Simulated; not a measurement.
# CuSiO3 (Pmma): notebook, part 2 of 2

Earlier steps stand in the parts before.

## (4) Relaxation of cell and atoms, PBEsol

input.yaml reads:

```yaml
crystal:
  lattice:
    - [8.958139, 0.0, 0.0]
    - [0.0, 2.860253, 0.0]
    - [0.0, 0.0, 4.918236]
  atoms:
    - { symbol: Cu, position: [0.0, 0.0, 0.5] }
    - { symbol: Cu, position: [0.5, 0.0, 0.5] }
    - { symbol: Si, position: [0.25, 0.5, 0.122141] }
    - { symbol: Si, position: [0.75, 0.5, 0.877859] }
    - { symbol: O, position: [0.75, 0.0, 0.054768] }
    - { symbol: O, position: [0.25, 0.0, 0.945232] }
    - { symbol: O, position: [0.097254, 0.5, 0.304343] }
    - { symbol: O, position: [0.902746, 0.5, 0.695657] }
    - { symbol: O, position: [0.402746, 0.5, 0.304343] }
    - { symbol: O, position: [0.597254, 0.5, 0.695657] }
hamiltonian:
  xc: pbesol
  pseudopotentials: { kind: paw, source: dft }
kpoints:
  mp_grid: { grid: [3, 9, 6] }
scf:
  occupations: { method: fermi_dirac, width: 0.05 }
output:
  forces: true
  stress: true
  eigenvalues: true
relax:
  f_tol: 0.01
  max_steps: 40
  cell: { stress_tol: 0.05 }
```

Potentials or basis: built-in PAW earlier set.

Run with:

```
> dft run input.yaml --threads 4 --pin off --max-ram 11264MiB --backend cpu --events-out ev --progress --plain --runs-dir out
```

The program printed:

```text
Warning: RAYON_NUM_THREADS=4 ignored (pool sized by the plan → 4); use --threads N
Engine: dft, aarch64-unknown-linux-gnu
Pseudopotentials: kind: paw
Pseudopotential: Cu, paw, valence charge 19, recommended cutoff 700 eV (normal), Cu.paw
Pseudopotential: Si, paw, valence charge 4, recommended cutoff 460 eV (normal), Si.paw
Pseudopotential: O, paw, valence charge 6, recommended cutoff 930 eV (normal), O.paw
Functional definition: PBEsol
  exchange = pbesol_x
  correlation = pbesol_c
Crystal: 10 atoms, lattice volume = 126.018 Å³
[... 201 lines left out ...]
  k-point 39: bands = ["-105.0264", "-105.0264", "-62.8058", "-62.8058", "-62.7491", "-62.7491", "-62.1281", "-62.1281", "-13.0107", "-13.0106", "-12.4627", "-12.3954", "-11.9117", "-11.8223", "-3.0536", "-2.9178", "-0.4094", "-0.1640", "0.1642", "0.1728", "0.5289", "0.7035", "0.9323", "1.2584", "2.3868", "2.5234", "2.8055", "2.9927", "3.4222", "3.5748", "3.8974", "4.3167", "4.8840", "4.9276", "4.9527", "4.9776", "5.4745", "5.5386", "5.7324", "5.9351", "6.8187", "6.8813", "13.1011", "13.2332", "13.8431", "13.9395", "14.2498", "14.3291", "14.7017", "15.2767", "15.8359"]
--- Relaxed structure (9 steps of the walk, 8 accepted, 1 SCFs on fresh bases) ---
  F+E_penalty+E_count = -17788.41584982 eV   max|allowed force component| = 3.114e-4 eV/Å   (the final SCF, on the basis selected at the relaxed cell)
  cell:  # Å, volume = 120.8296 Å³
    - [8.913337917461163, 0.0, 0.0]
    - [0.0, 2.8577792145761856, 0.0]
    - [0.0, 0.0, 4.743558176080565]
  atoms:
    - { symbol: Cu, position: [-5.3253131693270354e-20, -3.295323684083763e-90, 0.5] }
    - { symbol: Cu, position: [0.5, 2.9657913156753864e-89, 0.5] }
    - { symbol: Si, position: [0.25, 0.5, 0.11732609594191404] }
    - { symbol: Si, position: [0.7499999999999999, 0.5, 0.8826739040580858] }
    - { symbol: O, position: [0.7499999999999999, -3.295323684083763e-90, 0.06340045401592158] }
    - { symbol: O, position: [0.25, -3.295323684083763e-90, 0.9365995459840782] }
    - { symbol: O, position: [0.09711684651653166, 0.5, 0.30838732598248514] }
    - { symbol: O, position: [0.9028831534834684, 0.5, 0.6916126740175148] }
    - { symbol: O, position: [0.40288315348346826, 0.5, 0.30838732598248514] }
    - { symbol: O, position: [0.5971168465165316, 0.5, 0.6916126740175148] }
```

Run time: 2.1 min. Hardware: 4 threads of Arm Neoverse V2, shared host; peak memory 1.3 GiB.

Results:

* Free energy: -17788.4158 eV
* Relaxed volume: 12.08 Å³/atom
* Relaxed cell: a = 8.913 Å, b = 2.858 Å, c = 4.744 Å, α = 90.00°, β = 90.00°, γ = 90.00°
* Space group after relaxing (to 0.05 Å): Pmma (No. 51)
* Energy gained by relaxing: 6.6 meV/atom
* Ionic steps: 9
* Pressure after relaxing: 0.0 GPa
* Band gap on the k mesh: none (metal or under the smearing width)

The path:
```csv
step,energy change (eV),largest force (eV/Å),volume (Å³)
1,0.0000,0.5798,126.02
2,-0.0460,0.3495,123.03
3,-0.0650,0.0772,119.06
4,-0.0660,0.0203,119.75
5,-0.0665,0.0203,120.65
6,-0.0665,0.0097,120.77
7,-0.0666,0.0119,120.86
8,-0.0667,0.0004,120.83
9,-0.0665,0.0004,120.83
```

Final structure:
```cif
data_structure
_symmetry_space_group_name_H-M 'P 1'
_symmetry_Int_Tables_number 1
_cell_length_a 8.9133
_cell_length_b 2.8578
_cell_length_c 4.7436
_cell_angle_alpha 90.000
_cell_angle_beta 90.000
_cell_angle_gamma 90.000
_cell_volume 120.83
loop_
_atom_site_label
_atom_site_type_symbol
_atom_site_fract_x
_atom_site_fract_y
_atom_site_fract_z
_atom_site_occupancy
Cu1 Cu 0.00000 0.00000 0.50000 1
Cu2 Cu 0.50000 0.00000 0.50000 1
Si1 Si 0.25000 0.50000 0.11733 1
Si2 Si 0.75000 0.50000 0.88267 1
O1 O 0.75000 0.00000 0.06340 1
O2 O 0.25000 0.00000 0.93660 1
O3 O 0.09712 0.50000 0.30839 1
O4 O 0.90288 0.50000 0.69161 1
O5 O 0.40288 0.50000 0.30839 1
O6 O 0.59712 0.50000 0.69161 1
```

Levels at points of the mesh, in eV from the Fermi level:
```
            k point  band 38  band 39  band 40  band 41  band 42  band 43  band 44  band 45
 (0.00, 0.00, 0.00)    -1.69    -1.35    -0.88     0.39     0.61     2.44     3.88     5.60
(0.00, 0.00, -0.50)    -1.54    -1.31    -0.74     0.38     0.60     4.31     4.60     4.99
```

Caveat: the plane-wave basis is chosen anew once the cell has moved, so the energies of steps on either side of that aren't comparable; the run has no spin polarisation; semilocal functionals often make such compounds metallic where correlation or magnetic order opens a gap, which also shifts bond lengths; the PAW data sets come from PBE, with cores solved anew for the run's functional, which leaves a small shift of forces and pressure. With open d or f shells a metallic result of PBEsol can be an artefact of self-interaction; +U or a hybrid may open a gap.

## (5) Summary

| potentials or basis | cutoff (eV) | gap on the mesh (eV) | pressure (GPa) | relaxed volume (Å³/atom) | largest force (eV/Å) |
| --- | --- | --- | --- | --- | --- |
| PseudoDojo standard (PBEsol files) | 1252 | none | 0.0 | 12.07 | 0.01 |
| PseudoDojo stringent (PBEsol files) | 1415 | none | 0.0 | 12.07 | 0.01 |
| built-in PAW earlier set | 930 | none | 0.0 | 12.08 | - |

Alike in all rows: task relaxation of cell and atoms; level PBEsol; no spin polarisation; cell relaxed; k mesh 3 × 9 × 6; smearing fermi-dirac 0.05 eV.

Caveats: the plane-wave basis is chosen anew once the cell has moved, so the energies of steps on either side of that aren't comparable; the run has no spin polarisation; semilocal functionals often make such compounds metallic where correlation or magnetic order opens a gap, which also shifts bond lengths; the PAW data sets come from PBE, with cores solved anew for the run's functional, which leaves a small shift of forces and pressure (some runs).

Absolute energies hang on the potentials; compare differences alone.
